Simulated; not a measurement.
# ScPO4: from the start to rest

The start is ScPO4, a database entry, slightly rescaled. Where does it settle when we relax cell and atoms, and what is it like there?

All numbers below are computed with an electronic-structure code (DFT, LDA, no spin polarisation, plane waves, PAW).

**The experiment to reproduce.**

“Bright UV-C Phosphors with Excellent Thermal Stability—Y1−xScxPO4 Solid Solutions”, 2022, pmc:9571669 reports, for a powder of ScPO4 at 300 K: lattice constant c 5.789 ± 0.001 Å.

How close the calculation comes is told below.

### 1 The cell

The structure is tetragonal, space group I4_1/amd (No. 141). The conventional cell has a = 6.660 Å, b = 6.660 Å, c = 5.868 Å, α = 90.00°, β = 90.00°, γ = 90.00°. Sc (site symmetry -4m2) is surrounded by 8 O at 2.18 to 2.29 Å. Around P (site symmetry -4m2) lie 4 O at 1.55 Å. O (site symmetry m) is surrounded by 1 P at 1.55 Å and 2 Sc at 2.18 to 2.29 Å.

Its coordinates follow in the input file.

It starts from an earlier solution of the starting cell (checkpoint.read).

### 2 The relaxation

Input file input.yaml:

```yaml
crystal:
  lattice:
    - [-3.32985416, 3.32985416, 2.93415287]
    - [3.32985416, -3.32985416, 2.93415287]
    - [3.32985416, 3.32985416, -2.93415287]
  atoms:
    - { symbol: Sc, position: [0.875, 0.125, 0.75] }
    - { symbol: Sc, position: [0.125, 0.875, 0.25] }
    - { symbol: P, position: [0.625, 0.375, 0.25] }
    - { symbol: P, position: [0.375, 0.625, 0.75] }
    - { symbol: O, position: [0.2767, 0.2067, 0.07] }
    - { symbol: O, position: [0.2067, 0.6367, 0.93] }
    - { symbol: O, position: [0.6367, 0.2067, 0.43] }
    - { symbol: O, position: [0.2067, 0.2767, 0.57] }
    - { symbol: O, position: [0.7233, 0.7933, 0.93] }
    - { symbol: O, position: [0.7933, 0.7233, 0.43] }
    - { symbol: O, position: [0.3633, 0.7933, 0.57] }
    - { symbol: O, position: [0.7933, 0.3633, 0.07] }
  symmetry: { tolerance: 0.0003 }
kpoints:
  mp_grid: { grid: [5, 5, 5], shift: [0, 0, 0] }
magnetization:
  spin_polarized: false
scf:
  occupations: { method: fermi_dirac }
  lower_state_search: "off"
hamiltonian:
  pseudopotentials: { kind: paw }
  xc: lda
basis:
  ecutwfc: 420
  fft_grid_basis: typed
relax:
  max_steps: 60
  cell: { p_target: 0.0 }
output:
  forces: true
  stress: true
  eigenvalues: true
  bader: true
  populations: true
  elf: true
  write_potential: true
  volumetric_format: npy
  dos:
    e_range: [-12, 8]
    de: 0.05
    projected: { site_lists: { O: [O], P: [P], Sc: [Sc] } }
checkpoint:
  read: saved_state
```

Run with:

```bash
$ dft run input.yaml --threads 2 --pin off --max-ram 3584MiB --backend cpu --events-out ev --progress --plain --runs-dir out
```

The log of the run (excerpt; [...] marks lines left out):

```text
Warning: RAYON_NUM_THREADS=2 ignored (pool sized by the plan → 2); use --threads N
[...]
Pseudopotentials: kind: paw
Pseudopotential: Sc, paw, valence charge 11, recommended cutoff 420 eV (normal), Sc.paw
Pseudopotential: P, paw, valence charge 5, recommended cutoff 420 eV (normal), P.paw
Pseudopotential: O, paw, valence charge 6, recommended cutoff 420 eV (normal), O.paw
Functional definition: SPW92
[...]
Crystal: 12 atoms, lattice volume = 130.135 Å³
Basis set: ecut = 420 eV, 2529 PW (Γ)
Bands: 52, of which v1, the nominal top of the filled ones, is band 40 counted from 1 (39 counted from 0)
Symmetry: 16 space group operations
Space group: I41/amd (ITA 141), of the structure as read, at distance tolerance 1.5e-3 Å
k-points: 18 of 125
[...]
SCF iter   1: F=—  HF=-10087.941894 eV  |F-HF|=—  |Δ(HF+E_count)|=         —  Δρ=8.35e-4  dr2=2.78e-4  ethr=4.40e-7  ⟨swp⟩=3.7  Hψ=7051  notcnv=0
[...]
relax step   1: F+E_penalty+E_count = -10087.94205974 eV  Δ(F+E_penalty+E_count) = +0.000e0 eV  max|allowed force component| = 2.866e-1 eV/Å  Δτ_max = 0.0000 Å  P = -12.208 GPa  Ω = 130.135 Å³  (5 SCF iters, dr2 threshold 1.00e-7 eV, accepted)
[...]
relax step   4: F+E_penalty+E_count = -10088.32391930 eV  Δ(F+E_penalty+E_count) = -9.198e-4 eV  max|allowed force component| = 7.639e-3 eV/Å  Δτ_max = 0.0014 Å  P = +0.005 GPa  Ω = 121.684 Å³  energy of the carried Pulay correction = +5.363e-2 eV  (4 SCF iters, dr2 threshold 3.47e-7 eV, accepted)
[...]
relax step   5: F+E_penalty+E_count = -10088.28608154 eV  Δ(F+E_penalty+E_count) = +3.784e-2 eV  max|allowed force component| = 6.322e-3 eV/Å  Δτ_max = 0.0000 Å  P = -0.557 GPa  Ω = 121.684 Å³  stress off target by 5.60e-1 GPa  SCF on the basis re-selected at this cell (its energy is not [...]
SCF iter   1: F=—  HF=-10088.289549 eV  |F-HF|=—  |Δ(HF+E_count)|=         —  Δρ=5.85e-4  dr2=5.59e-4  ethr=6.93e-7  ⟨swp⟩=2.4  Hψ=4204  notcnv=0
[...]
```

### 3 More of the same log

The log, continued:

```text
SCF iter   2: F=—  HF=-10088.289389 eV  |F-HF|=—  |Δ(HF+E_count)|=   1.60e-4  Δρ=2.16e-4  dr2=9.00e-5  ethr=6.93e-7  ⟨swp⟩=2.0  Hψ=1303  notcnv=0
SCF iter   3: F=—  HF=-10088.289362 eV  |F-HF|=—  |Δ(HF+E_count)|=   2.76e-5  Δρ=9.61e-5  dr2=1.34e-5  ethr=1.13e-7  ⟨swp⟩=2.1  Hψ=1621  notcnv=0
SCF iter   4: F=—  HF=-10088.289358 eV  |F-HF|=—  |Δ(HF+E_count)|=   4.01e-6  Δρ=3.40e-5  dr2=1.64e-6  ethr=1.67e-8  ⟨swp⟩=2.0  Hψ=1364  notcnv=0
SCF iter   5: F=-10088.289357 eV  HF=-10088.289357 eV  |F-HF|=6.71e-9  |Δ(HF+E_count)|=   3.11e-7  Δρ=8.22e-6  dr2=5.42e-8  ethr=9.80e-10  ⟨swp⟩=13.9  Hψ=7088  notcnv=0
SCF 6 converged in 5 iterations: F = -10088.289357 eV  dr2 = 5.42e-8
relax step   6: F+E_penalty+E_count = -10088.28935738 eV  Δ(F+E_penalty+E_count) = -3.276e-3 eV  max|allowed force component| = 9.379e-3 eV/Å  Δτ_max = 0.0010 Å  P = +0.078 GPa  Ω = 121.279 Å³  energy of the carried Pulay correction = +2.609e-3 eV  (5 SCF iters, dr2 threshold 7.84e-7 eV, accepted)
Crystal: 12 atoms, lattice volume = 121.301 Å³
iter 1 solved again at ethr=2.73e-8 eV; its pass at ethr=3.10e-3 eV (dr2=2.18e-5 eV) is discarded
SCF iter   1: F=—  HF=-10088.289264 eV  |F-HF|=—  |Δ(HF+E_count)|=         —  Δρ=1.43e-4  dr2=2.30e-5  ethr=2.73e-8  ⟨swp⟩=3.2  Hψ=4459  notcnv=0
preconditioner: auto → Resta (q_TF=auto, 2.545 Å⁻¹)  ε∞=4.2  [insulator: Δε(μ)=4.799 eV  Ē_g=16.499 eV  σ=0.100 eV  W_gap=1.00  n_scr=34 (ndim 8)  ℏωp=29.4 eV  f_vac=0.007  D(μ)=0.00/eV (n_scr^D=0)  ε∞_Penn≈4.2]
SCF iter   2: F=—  HF=-10088.289257 eV  |F-HF|=—  |Δ(HF+E_count)|=   6.91e-6  Δρ=7.48e-5  dr2=6.28e-6  ethr=2.73e-8  ⟨swp⟩=2.0  Hψ=1368  notcnv=0
SCF iter   3: F=—  HF=-10088.289255 eV  |F-HF|=—  |Δ(HF+E_count)|=   2.61e-6  Δρ=7.76e-6  dr2=7.55e-8  ethr=7.85e-9  ⟨swp⟩=2.0  Hψ=1390  notcnv=0
SCF iter   4: F=-10088.289255 eV  HF=-10088.289255 eV  |F-HF|=9.50e-10  |Δ(HF+E_count)|=   1.45e-8  Δρ=2.23e-6  dr2=4.95e-9  ethr=2.95e-11  ⟨swp⟩=11.4  Hψ=6144  notcnv=0
SCF 7 converged in 4 iterations: F = -10088.289255 eV  dr2 = 4.95e-9
relax step   7: F+E_penalty+E_count = -10088.28925467 eV  Δ(F+E_penalty+E_count) = +1.027e-4 eV  max|allowed force component| = 1.654e-3 eV/Å  Δτ_max = 0.0010 Å  P = +0.003 GPa  Ω = 121.301 Å³  energy of the carried Pulay correction = +2.469e-3 eV  (4 SCF iters, dr2 threshold 2.36e-8 eV, accepted)
iter 1 solved again at ethr=2.71e-7 eV; its pass at ethr=3.10e-3 eV (dr2=2.17e-4 eV) is discarded
SCF iter   1: F=—  HF=-10088.286603 eV  |F-HF|=—  |Δ(HF+E_count)|=         —  Δρ=3.99e-5  dr2=3.10e-7  ethr=2.71e-7  ⟨swp⟩=3.9  Hψ=7083  notcnv=0
preconditioner: auto → Resta (q_TF=auto, 2.545 Å⁻¹)  ε∞=4.2  [insulator: Δε(μ)=4.798 eV  Ē_g=16.498 eV  σ=0.100 eV  W_gap=1.00  n_scr=34 (ndim 8)  ℏωp=29.4 eV  f_vac=0.007  D(μ)=0.00/eV (n_scr^D=0)  ε∞_Penn≈4.2]
SCF iter   2: F=—  HF=-10088.286604 eV  |F-HF|=—  |Δ(HF+E_count)|=   1.30e-6  Δρ=1.86e-5  dr2=8.09e-8  ethr=3.87e-10  ⟨swp⟩=3.1  Hψ=1953  notcnv=0
SCF iter   3: F=—  HF=-10088.286604 eV  |F-HF|=—  |Δ(HF+E_count)|=   4.96e-9  Δρ=8.18e-6  dr2=1.05e-8  ethr=1.01e-10  ⟨swp⟩=2.4  Hψ=1400  notcnv=0
SCF iter   4: F=-10088.286604 eV  HF=-10088.286604 eV  |F-HF|=7.28e-12  |Δ(HF+E_count)|=   2.71e-9  Δρ=3.11e-7  dr2=5.97e-11  ethr=1.00e-12  ⟨swp⟩=11.2  Hψ=6008  notcnv=0
SCF 8 converged in 4 iterations: F = -10088.286604 eV  dr2 = 5.97e-11
relax step   8: F+E_penalty+E_count = -10088.28660399 eV  Δ(F+E_penalty+E_count) = +2.651e-3 eV  max|allowed force component| = 1.616e-3 eV/Å  Δτ_max = 0.0000 Å  P = -0.016 GPa  Ω = 121.301 Å³  stress off target by 2.78e-2 GPa  SCF on the basis re-selected at this cell (its energy is not comparable with the rows above)  (4 SCF iters)
basis re-selected at this cell: Δ(F+E_penalty+E_count) = +2.651e-3 eV, ΔP = -0.020 GPa vs the last step (what re-selecting the basis moved, of the pressure what is left beyond the Pulay correction that the steps carried, after the strain that the cell walked since its last selection, with what the two solves' SCF thresholds leave and, on support functions, any second-order correction that the steps lacked; it is no measure of the basis error at this ecutwfc). This SCF's stress stands 2.78e-2 GPa from its target on what of the cell is left free (relax.cell.stress_tol is 5.00e-2 GPa) and its largest allowed force component is 1.62e-3 eV/Å (relax.f_tol is 1.00e-2 eV/Å): within both
SCF converged after 4 iterations
Free energy (F): -10088.286604 eV
Harris-Foulkes:  -10088.286604 eV  (|F-HF|=7.28e-12)
Internal energy: -10088.286604 eV  (E = F + TS)
E sigma→0 (E₀):  -10088.286604 eV
Fermi energy:    9.636795 eV
--- Per-component energies (eV) ---
  E_band       = -367.214963
  E_kinetic    = 2103.101618
  E_local      = -4462.338456  (includes V_loc(G=0)·N_el)
  E_nonlocal   = 626.117311
  E_hartree    = 1525.881546
  E_xc         = -920.596162
  E_vxc        = -1140.521928  (∫ρ·V_xc dr)
  E_paw        = -4078.528872  (= ΣΔE_a)
  E_vpaw       = -545.357327  (= ΣTr[D̂ρ^β])
  E_aug_tail   = 0.020544  (compensation charges beyond the density's cutoff)
  E_ewald      = -4883.564053
  E_core_change = 1.619920  (= ΣΔE_core)
  E_smearing   = -0.000000  (= −TS)
  E_closure    = 0.000000  (closes the sum)
  Σ components = -10088.286604   (vs F -10088.286604, Δ=0.00e0)
--- Forces (eV/Å), atoms counted from 1 ---
  atom   1  Sc     0.00000000     0.00000000     0.00000000
  atom   2  Sc     0.00000000     0.00000000     0.00000000
  atom   3  P      0.00000000    -0.00000000     0.00000000
  atom   4  P      0.00000000    -0.00000000     0.00000000
  atom   5  O      0.00000000     0.00051871    -0.00161633
  atom   6  O     -0.00051871    -0.00000000    -0.00161633
  atom   7  O     -0.00000000    -0.00051871    -0.00161633
  atom   8  O      0.00051871     0.00000000    -0.00161633
  atom   9  O      0.00000000    -0.00051871     0.00161633
  atom  10  O     -0.00051871    -0.00000000     0.00161633
  atom  11  O      0.00000000     0.00051871     0.00161633
  atom  12  O      0.00051871     0.00000000     0.00161633
  max |Σ_I F_I| component: 2.08e-17 eV/Å
--- Stress (GPa, compression-positive) ---
       -0.027781       0.000000       0.000000
        0.000000      -0.027781       0.000000
       -0.000000      -0.000000       0.006441
  P = ⅓ Tr σ = -0.0164 GPa (-0.164 kbar)
--- Band table (eV; the first three rows and the last of 18) ---
  k-point 0: bands = ["-39.6697", "-39.6479", "-18.7459", "-18.7459", "-18.7122", "-18.6756", "-18.5663", "-18.5663", "-13.4540", "-12.6552", "-10.5249", "-10.4430", "-9.9702", "-9.9702", "-9.9576", "-9.9576", "-1.4359", "0.3057", "0.9827", "1.1316", "1.1316", "2.2350", "2.8495", "2.8495", "2.8529", "3.0391", "3.5840", "4.2742", "4.2742", "4.3273", "5.6636", "5.6636", "6.1282", "6.2422", "6.3913", "6.3913", "6.6760", "6.6760", "6.6961", "7.3057", "12.4074", "12.4466", "12.8516", "12.8516", "12.9340", "13.3788", "13.4014", "13.4014", "13.4564", "14.2075", "14.3771", "16.5145"]
  k-point 1: bands = ["-39.6676", "-39.6500", "-18.7672", "-18.7322", "-18.6996", "-18.6703", "-18.5877", "-18.5629", "-13.3513", "-12.6994", "-10.4999", "-10.4235", "-10.0287", "-10.0240", "-10.0023", "-9.9810", "-1.1662", "0.3729", "1.1191", "1.1546", "1.2123", "2.2751", "2.4692", "2.5491", "3.0604", "3.2103", "3.9953", "4.1564", "4.2126", "4.3215", "5.5653", "5.7612", "5.9697", "6.0476", "6.1126", "6.1865", "6.6308", "6.6820", "6.7057", "7.1352", "12.2705", "12.3261", "12.7527", "12.7901", "13.1558", "13.2299", "13.2333", "13.6623", "13.8964", "14.5472", "14.6835", "16.5893"]
  k-point 2: bands = ["-39.6621", "-39.6554", "-18.7695", "-18.7421", "-18.6934", "-18.6387", "-18.6139", "-18.5745", "-13.1034", "-12.8505", "-10.4395", "-10.4011", "-10.1282", "-10.1262", "-10.0508", "-10.0329", "-0.4997", "0.1765", "1.3300", "1.4791", "1.5985", "1.9099", "1.9363", "2.1029", "3.4210", "3.7847", "3.7865", "4.3366", "4.4780", "4.7441", "4.7522", "5.4357", "5.5316", "5.6586", "6.1790", "6.2962", "6.4952", "6.5536", "6.6920", "6.8029", "12.1034", "12.1670", "12.7999", "12.8205", "12.9649", "13.0433", "13.6174", "13.8018", "14.3490", "14.6164", "15.7412", "16.5010"]
  k-point 17: bands = ["-39.6598", "-39.6577", "-18.7621", "-18.7600", "-18.7066", "-18.6769", "-18.5662", "-18.5561", "-13.0418", "-12.9661", "-10.5538", "-10.5490", "-10.1090", "-10.0790", "-9.9123", "-9.8706", "-0.5579", "-0.3543", "1.4215", "1.5569", "1.6177", "1.8334", "2.5137", "2.8612", "3.5265", "3.5416", "3.6418", "3.7645", "4.8261", "5.0067", "5.1359", "5.3988", "5.7676", "5.7983", "5.8980", "5.9930", "6.0498", "6.2627", "6.4139", "6.4265", "12.5812", "12.6162", "12.9716", "13.0266", "13.0551", "13.0802", "13.5249", "13.5722", "13.7955", "13.8827", "16.5964", "16.7462"]
--- Relaxed structure (6 steps of the walk, 6 accepted, 2 SCFs on fresh bases) ---
  F+E_penalty+E_count = -10088.28660399 eV   max|allowed force component| = 1.616e-3 eV/Å   (the final SCF, on the basis selected at the relaxed cell)
  cell:  # Å, volume = 121.3013 Å³
    - [-3.2517726656890544, 3.2517726656890544, 2.867906295009524]
    - [3.2517726656890544, -3.2517726656890544, 2.867906295009524]
    - [3.2517726656890544, 3.2517726656890544, -2.867906295009524]
  atoms:
    - { symbol: Sc, position: [0.875, 0.125, 0.75] }
    - { symbol: Sc, position: [0.12500000000000006, 0.875, 0.25] }
    - { symbol: P, position: [0.625, 0.37500000000000006, 0.25] }
    - { symbol: P, position: [0.375, 0.625, 0.75] }
    - { symbol: O, position: [0.2729115818618399, 0.2046767240697273, 0.06823485779211258] }
    - { symbol: O, position: [0.2046767240697272, 0.6364418662776146, 0.9317651422078873] }
    - { symbol: O, position: [0.6364418662776148, 0.20467672406972723, 0.4317651422078875] }
    - { symbol: O, position: [0.2046767240697273, 0.2729115818618398, 0.5682348577921125] }
    - { symbol: O, position: [0.7270884181381602, 0.7953232759302726, 0.9317651422078875] }
    - { symbol: O, position: [0.7953232759302726, 0.72708841813816, 0.4317651422078874] }
    - { symbol: O, position: [0.3635581337223853, 0.7953232759302729, 0.5682348577921126] }
    - { symbol: O, position: [0.7953232759302727, 0.3635581337223853, 0.06823485779211258] }
--- Löwdin populations: 12 sites ---
  site symbol       q [e]
     0     Sc      9.8075
     1     Sc      9.8075
     2      P      2.8594
     3      P      2.8594
     4      O      6.7223
     5      O      6.7223
     6      O      6.7223
     7      O      6.7223
     8      O      6.7223
     9      O      6.7223
    10      O      6.7223
    11      O      6.7223
  spilling = 0.011099 (of n_electrons = 80.000000)
--- Bader charges: 12 sites ---
  site symbol  charge [e]  shift [e]
     0     Sc      2.0906     0.0000
     1     Sc      2.0906     0.0000
     2      P      3.7513     0.0080
     3      P      3.7513     0.0080
     4      O     -1.4605     0.0020
     5      O     -1.4605     0.0020
     6      O     -1.4605     0.0020
     7      O     -1.4605     0.0020
     8      O     -1.4605     0.0020
     9      O     -1.4605     0.0020
    10      O     -1.4605     0.0020
    11      O     -1.4605     0.0020
  estimated error of the sums over rays = 6.7e-4 e
```

It took 69 s on 2 threads of Arm Neoverse V2, shared host; peak memory 0.46 GiB.

Step by step:

```csv
step,energy from step 1 (eV/cell),largest force component (eV/Å),pressure (GPa),volume (Å³)
1,0.0000,0.2866,-12.21,130.13
2,-0.3524,0.4340,-2.57,122.50
3,-0.3809,0.0578,-0.27,121.74
4,-0.3819,0.0076,0.01,121.68
5,-0.3440,0.0063,-0.56,121.68
6,-0.3473,0.0094,0.08,121.28
7,-0.3472,0.0017,0.00,121.30
8,-0.3445,0.0016,-0.02,121.30
```

Step 1 is the start. Steps 5, 8 repeat the geometry before on a plane-wave basis chosen anew for that cell, so the energy can jump there without any move; the table keeps such jumps.

| input's cell | before | after | change |
| --- | --- | --- | --- |
| a (Å) | 5.548 | 5.420 | -2.3 % |
| b (Å) | 5.548 | 5.420 | -2.3 % |
| c (Å) | 5.548 | 5.420 | -2.3 % |
| α (°) | 106.24 | 106.26 | +0.02° |
| β (°) | 106.24 | 106.26 | +0.02° |
| γ (°) | 116.15 | 116.10 | -0.05° |
| volume (Å³/atom) | 10.84 | 10.11 | -6.8 % |

The largest move, 0.02 Å, apart from the change of the cell, is shared by several atoms, O11 among them.

(Continued in part 2 of 2.)
